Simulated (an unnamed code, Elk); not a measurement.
## Do two all-electron codes agree on BAs?

```
CELL_PARAMETERS angstrom
0.00000 2.38850 2.38850
2.38850 0.00000 2.38850
2.38850 2.38850 0.00000
ATOMIC_POSITIONS crystal
B 0.00000 0.00000 0.00000
As 0.75000 0.75000 0.75000
```

Atom numbers follow the list: B1, As2.

The cell is COD entry 9008833, as deposited and not checked against the literature; nothing was relaxed.

Levels of theory: DFT, PBE, all-electron LAPW, scalar-relativistic (unnamed code); DFT, PBE, all-electron APW+lo, Dirac cores, scalar-relativistic bands (Elk 11.2.3 with local patches).

For LAPW: a Γ-centred 15×15×15 k mesh, Fermi–Dirac smearing of 0.03 eV, basis error target 0.25 meV/atom, no spin polarisation. Elk uses a Γ-centred 12×12×12 k mesh, Fermi–Dirac smearing of 0.0544 eV, R·Kmax = 8 on the mean sphere radius, lmax = 10.

Levels are in eV from the valence-band top of each run, named by the unnamed code's filling and matched by band index.

(1) Give the gap or its absence and band levels at some symmetry points as each program finds them.

(2) How closely do the listed levels (all under 8 eV) agree, and where least?

## Answers

(1) Gap: 1.19 eV.
```json
{"quantity": "band gap (eV)", "unnamed code": "1.187", "Elk": "1.194", "difference": "+0.007"}
{"quantity": "third level below zero at U (-0.375, -0.375, 0.250)", "unnamed code": "-8.134", "Elk": "-8.138", "difference": "-0.004"}
{"quantity": "highest filled level at U (-0.375, -0.375, 0.250)", "unnamed code": "-3.480", "Elk": "-3.482", "difference": "-0.002"}
{"quantity": "lowest empty level at U (-0.375, -0.375, 0.250)", "unnamed code": "2.052", "Elk": "2.052", "difference": "0.000"}
{"quantity": "third level below zero at W (-0.500, -0.250, 0.250)", "unnamed code": "-8.049", "Elk": "-8.053", "difference": "-0.004"}
{"quantity": "highest filled level at W (-0.500, -0.250, 0.250)", "unnamed code": "-5.185", "Elk": "-5.187", "difference": "-0.002"}
{"quantity": "lowest empty level at W (-0.500, -0.250, 0.250)", "unnamed code": "5.269", "Elk": "5.274", "difference": "+0.005"}
{"quantity": "lowest empty level at Γ (0.000, 0.000, 0.000)", "unnamed code": "3.284", "Elk": "3.282", "difference": "-0.002"}
```

(2) On average within 3 meV; the largest difference is 5 meV, for the lowest empty level at W (-0.500, -0.250, 0.250). Mesh, smearing or basis can differ between the runs, so the differences give a measure of numerical error and don't rank the programs.

Wall times with 2 atoms in the input: unnamed code, 37 s, on one thread (processor not recorded). Time covers all that its run computed. The unnamed code was a development build.
